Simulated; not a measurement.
Crystal: MnBi2Te4.

```xyz
7
Lattice="2.1669 1.2510 13.6368 -2.1669 1.2510 13.6368 0.0000 -2.5021 13.6368" Properties=species:S:1:pos:R:3 pbc="T T T"
Bi    0.0000    0.0000   23.5275
Bi    0.0000    0.0000   17.3828
Te    0.0000    0.0000   28.8663
Te    0.0000    0.0000   12.0440
Te    0.0000    0.0000   35.4570
Te    0.0000    0.0000    5.4533
Mn    0.0000    0.0000    0.0000
```

| Item | Value |
| --- | --- |
| Program | unnamed code |
| Task | single point |
| Functional | PBE |
| Potentials or basis | built-in PAW |
| Cutoff | 420 eV (not typed: the program's choice for these potentials) |
| k mesh | 7 × 7 × 7 |
| Occupations | fermi-dirac, width 0.05 eV |
| Spin | collinear spin, ferromagnetic start |
| Starting moments | [0.0, 0.0, 0.0, 0.0, 0.0, 0.0, 4.0] μB |

On this cell: pressure 1.0 GPa; largest force 0.339 eV/Å; net moment 5.00 μB per cell; site moments Bi +0.04; Te +0.03, +0.05; Mn +4.35 μB; band gap on the k mesh 0.47 eV, direct.

The same run follows on a disturbed copy (atoms moved at random, drawn with an rms of 0.05 Å):

```
Bi Te Mn
1.0
     2.16685    1.25103   13.63677
    -2.16685    1.25103   13.63677
     0.00000   -2.50206   13.63677
Bi Te Mn
2 4 1
Direct
  0.56858 0.57291 0.58222
  0.43014 0.42856 0.41923
  0.71342 0.71032 0.69580
  0.29285 0.28851 0.29941
  0.87698 0.85587 0.86618
  0.12586 0.12872 0.14412
  0.00316 0.00506 0.99288
```

Question: What does the disturbed cell give?

Answer: The energy moves by +11.2 meV/atom; pressure 1.3 GPa; largest force 0.748 eV/Å; net moment 5.00 μB per cell; site moments Bi +0.04; Te +0.03, +0.04; Mn +4.36 μB; band gap on the k mesh 0.45 eV, direct.

Forces in eV/Å, atoms in the order of the input:
```
Bi   0.162  0.112  0.414
Bi  -0.046 -0.201 -0.719
Te  -0.016 -0.112 -0.405
Te   0.037  0.063  0.411
Te  -0.214 -0.137 -0.257
Te   0.075  0.297  0.566
Mn   0.000 -0.021 -0.009
```

Stress tensor (GPa, compression positive):
```
1.67 0.15 0.28
0.15 0.98 0.49
0.28 0.49 1.20
```

Caveats: odd divisions of the mesh miss points on the zone boundary, where band edges often lie, so the gap on the mesh can be too wide; spin-orbit coupling is left out, which as a rule narrows the gap of such compounds by several tenths of an eV; a cell with one magnetic atom can't hold antiferromagnetic order, which such compounds often take.

A k mesh can miss the band edges.

Of two timed runs behind this (PBE single point; inputs of 7 atoms), the shorter took 33 s of wall time and the longer 3.7 min, on 4 threads of Arm Neoverse V1. Launch command: `dft run input.yaml --threads 4 --pin off --max-ram 11264MiB --backend cpu --events-out ev --progress --plain --runs-dir out`. The hosts were shared with other jobs. The program was a development build.
